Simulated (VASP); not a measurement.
Crystal: LaSi3Ir.

```
La Si Ir
1.0
    -2.13900    2.13900    4.91500
     2.13900   -2.13900    4.91500
     2.13900    2.13900   -4.91500
La Si Ir
1 3 1
Direct
  0.00000 0.00000 0.00000
  0.76150 0.26150 0.50000
  0.26150 0.76150 0.50000
  0.41120 0.41120 0.00000
  0.65530 0.65530 0.00000
```

```yaml
Program: VASP 6.6.1
Task: relaxation of cell and atoms
Functional: RPBE
Potentials_or_basis: VASP PAW PBE potentials, release 64 (La, Si, Ir)
Cutoff: 600 eV
k_mesh: 12 × 12 × 12
Occupations: methfessel-paxton, width 0.1 eV
Spin: no spin polarisation
```

At the start: pressure 4.3 GPa; volume 17.99 Å³/atom.

**Question.** Where does the relaxation end?

**Answer.** Over 13 steps the energy falls by 8.5 meV/atom and the volume is 18.55 Å³/atom (+3.1 %); space group I4mm (No. 107, to 0.05 Å).

The path:
| step | energy change (eV) | largest force (eV/Å) | pressure (GPa) | volume (Å³) |
| --- | --- | --- | --- | --- |
| 1 | 0.0000 | 0.4604 | 4.34 | 89.95 |
| 2 | 0.0190 | 0.3278 | -4.77 | 96.45 |
| 3 | -0.0411 | 0.0911 | -0.11 | 92.81 |
| 4 | -0.0411 | 0.0918 | -0.03 | 92.75 |
| 5 | -0.0418 | 0.0531 | 0.05 | 92.68 |
| 6 | -0.0419 | 0.0422 | 0.07 | 92.66 |
| 7 | -0.0421 | 0.0270 | -0.04 | 92.74 |
| 8 | -0.0422 | 0.0229 | -0.13 | 92.81 |
| 9 | -0.0422 | 0.0119 | 0.11 | 92.66 |
| 10 | -0.0423 | 0.0150 | 0.03 | 92.71 |
| 11 | -0.0423 | 0.0155 | 0.02 | 92.72 |
| 12 | -0.0423 | 0.0149 | 0.02 | 92.71 |
| 13 | -0.0423 | 0.0036 | 0.02 | 92.73 |

Final structure:
```
CELL_PARAMETERS angstrom
-2.15915 2.15915 4.97282
2.15915 -2.15915 4.97282
2.15915 2.15915 -4.97282
ATOMIC_POSITIONS crystal
La 0.99846 0.99846 0.00000
Si 0.76239 0.26239 0.50000
Si 0.26239 0.76239 0.50000
Si 0.41220 0.41220 0.00000
Ir 0.65406 0.65406 0.00000
```

Caveat: the PAW data sets were made with another functional, which shifts forces and pressure a little.

The RPBE cell relaxation behind this (5 atoms in its input) took 22 min of wall time on 2 MPI ranks of AMD EPYC 9R45 (Zen 5). The command was `mpirun -np 2 vasp_std > vasp.out`. The host was shared with other jobs, which can slow a run.
